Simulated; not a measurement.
# Fe: the effect of functional

Fe:

```
Fe
1.0
     0.00000    1.97982    2.00365
     1.52783    0.00000    2.00365
     1.52783    1.97982    0.00000
Fe
1
Direct
  0.00000 0.00000 0.00000
```

The cell isn't the ideal one: volume scaled by 1.06.

Alike in all runs:

```yaml
Program: an electronic-structure code
Task: single point
Potentials_or_basis: all-electron LAPW, scalar-relativistic
Cutoff: 302 eV (chosen from the basis error)
Basis_error_allowed: 0.001 eV/atom
k_mesh: 13 × 13 × 13
Occupations: fermi-dirac, width 0.05 eV
Spin: collinear spin, ferromagnetic start
Starting_moments: "[3.0] μB"
```

```csv
functional,pressure (GPa),moment (μB)
LDA,-25.6,2.28
PBEsol,?,?
r2SCAN,-4.7,2.68
```

Problem. What does the run with functional PBEsol give?

Solution. Pressure -17.9 GPa; moment 2.32 μB.

Timing: 3 timed runs behind this took 26 to 36 s of wall time each, on 2 threads of Arm Neoverse V2. The hosts were shared, and the program was a development build.
